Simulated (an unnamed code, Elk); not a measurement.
## ZrS: levels along high-symmetry lines

```yaml
crystal:
  lattice:
    - [0.00000, 2.62351, 2.62351]
    - [2.62351, 0.00000, 2.62351]
    - [2.62351, 2.62351, 0.00000]
  atoms:
    - { symbol: Zr, position: [0.00000, 0.00000, 0.00000] }
    - { symbol: S, position: [0.50000, 0.50000, 0.50000] }
```

Atom numbers follow the list: Zr1, S2.

Structure from Materials Project entry mp-1925 (possibly hypothetical), not relaxed further.

All numbers below come from DFT, PBE, all-electron APW+lo, Dirac cores, scalar-relativistic bands in Elk 11.2.3 with local patches.

Settings: a Γ-centred 10×10×10 k mesh, Fermi–Dirac smearing of 0.0544 eV, R·Kmax = 8 on the mean sphere radius, lmax = 10, no spin polarisation; Elk's stock basis has no local orbital for empty d or f shells, so empty levels can lie too high; the unnamed code's LAPW agrees with Elk's plain run of this crystal in finding no gap (where the two part, Elk's levels and gaps are left out).

Points in fractions of the reciprocal vectors of this cell: Γ (0, 0, 0), X (0.5, 0, 0.5), U (0.625, 0.25, 0.625), K (0.375, 0.375, 0.75), L (0.5, 0.5, 0.5), W (0.5, 0.25, 0.75). The path joins them by straight lines in the order Γ–X–U–K–Γ–L–W–X; legs that retrace an earlier one aren't tabulated. Energies are in eV from the Fermi level.

Q: Is there a gap?

A: none: bands cross the Fermi level, a metal.

Q: List the levels between -14 and 8 eV at the symmetry points.

A: 
Γ: -3.66 (×3), -1.42 (×3), -0.71 (×2), 1.77, 7.29
X: -6.38, -4.60 (×2), -3.51, 0.49, 2.28 (×2), 2.89, 3.22
U: -6.42, -6.24, -5.41, -1.54, 1.69, 1.89, 2.44, 2.54, 5.18, 7.54
K: -6.42, -6.24, -5.41, -1.54, 1.69, 1.89, 2.44, 2.54, 5.18, 7.54
L: -8.12, -6.08 (×2), 1.38 (×2), 1.69, 1.94, 5.55 (×2), 6.21 (×2)
W: -6.23, -6.03 (×2), -0.04 (×2), 1.81, 2.29, 2.32, 7.70

Wall-clock with 2 atoms in the input: unnamed code, 19 s, on one thread (processor not recorded). The unnamed code was a development build.
